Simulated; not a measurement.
RbNbO3 (P4mm)

Method: DFT PBE, scalar-relativistic, plane waves, PAW.

Settings: cutoff 420 eV, Γ-centred mesh 8×8×6 on the computed 5-atom cell, Gaussian smearing of 0.02 eV; no spin polarisation.

The structure is relaxed at this level of theory with its symmetry kept.

```
CELL_PARAMETERS angstrom
3.84702 0.00000 0.00000
0.00000 3.84702 0.00000
0.00000 0.00000 5.74418
ATOMIC_POSITIONS crystal
Rb 0.00000 0.00000 0.06967
Nb 0.50000 0.50000 0.55559
O 0.50000 0.50000 0.86703
O 0.50000 0.00000 0.46605
O 0.00000 0.50000 0.46605
```

**Question.** Formation energy from the elements' standard states (uncorrected)?

**Answer.** -2.490 eV/atom.

**Question.** Kohn–Sham band gap?

**Answer.** 1.64 eV.

**Question.** Löwdin character of the top 1 eV of the valence band?

**Answer.** O 2p 97 %.

**Question.** Löwdin character of the lowest 1 eV of the conduction band?

**Answer.** Nb 4d 85 %, O 2p 13 %.

**Question.** Bader charges (e)?

**Answer.** Rb (1 in the cell) 0.85, Nb (1 in the cell) 2.65, O (1 in the cell) -1.10, O (2 in the cell) -1.20.

Cost: 1 run of about 1.4 core-minutes, on Arm Neoverse V2 (shared hosts).